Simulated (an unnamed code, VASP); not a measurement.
## Two plane-wave programs on TePb

The input INCAR:

```
PREC = Accurate ; ENCUT = 600
EDIFF = 1E-7 ; ISMEAR = -1
SIGMA = 0.05 ; LREAL = F
LASPH = T ; NELM = 60
ALGO = Normal ; ISIF = 3
LWAVE = F ; LCHARG = F
GGA = RP ; IVDW = 12
IBRION = 2 ; NSW = 60
EDIFFG = -0.01
```

KPOINTS

```
Automatic mesh
0
Gamma
  7 7 7
```

Contents of POSCAR:

```
TePb
1.0
    0.0000000000      3.2310000000      3.2310000000
    3.2310000000      0.0000000000      3.2310000000
    3.2310000000      3.2310000000      0.0000000000
Pb Te
1 1
Direct
    0.0000000000      0.0000000000      0.0000000000
    0.5000000000      0.5000000000      0.5000000000
```

The input input.yaml:

```yaml
crystal:
  lattice:
    - [0.0, 3.231, 3.231]
    - [3.231, 0.0, 3.231]
    - [3.231, 3.231, 0.0]
  atoms:
    - { symbol: Pb, position: [0.0, 0.0, 0.0] }
    - { symbol: Te, position: [0.5, 0.5, 0.5] }
hamiltonian:
  xc: rpbe
  pseudopotentials: { kind: paw }
  dispersion: d3bj
kpoints:
  mp_grid: { grid: [7, 7, 7] }
scf:
  occupations: { method: fermi_dirac, width: 0.05 }
output:
  forces: true
  stress: true
  eigenvalues: true
relax:
  f_tol: 0.01
  max_steps: 40
  cell: { stress_tol: 0.05 }
```

Alike in both runs: task relaxation of cell and atoms; functional RPBE; dispersion D3(BJ); k mesh 7 × 7 × 7; occupations fermi-dirac, width 0.05 eV; no spin polarisation.

```csv
,VASP,unnamed code
version,VASP 6.6.1,unnamed code
potentials or method,"VASP PAW PBE potentials, release 64 (Pb_d, Te)",unnamed-code PAW
plane-wave cutoff (eV),600,420
valence electrons in the cell,20,30
```

```csv
,VASP,unnamed code,unnamed code less VASP
"gap on the k mesh at the Fermi level, each at its own relaxed structure (eV)",0.66,0.66,0.000
relaxed volume (Å³/atom),26.96,26.98,+0.016
relaxed cell length with the largest relative difference (Å),4.241,4.242,+0.0008
energy change over the relaxation (meV/atom),-273,-272,+1.0
```

The two sets of potentials don't hold the same shells in valence.

Caveats: the volume moved by over 15 %; the volume moved by -20 % from the deposited cell, more than functionals usually miss; the PAW data sets were made with another functional, which shifts forces and pressure a little (VASP); the plane-wave basis is chosen anew once the cell has moved, so the energies of steps on either side of that aren't comparable (unnamed code); the PAW data sets come from PBE, with cores solved anew for the run's functional, which leaves a small shift of forces and pressure (unnamed code). The runs have no spin-orbit coupling, so splittings on Pb, Te are missing.

Run times:

|  | VASP | unnamed code |
| --- | --- | --- |
| wall time | not given | 9.8 s |
| run on | 1 core | 2 threads |
| processor | Intel Xeon 6975P-C (Granite Rapids) | Arm Neoverse N1 |
| launch command | `mpirun -np 1 vasp_std > vasp.out` | `dft run input.yaml --threads 2 --pin off --max-ram 5632MiB --backend cpu --events-out ev --progress --plain --runs-dir out` |

Each time is that of a single run on a host shared with other jobs, which can slow it. The unnamed code's time covers its whole relaxation, of 6 steps. The unnamed code was a development build. These times show the scale of the cost.
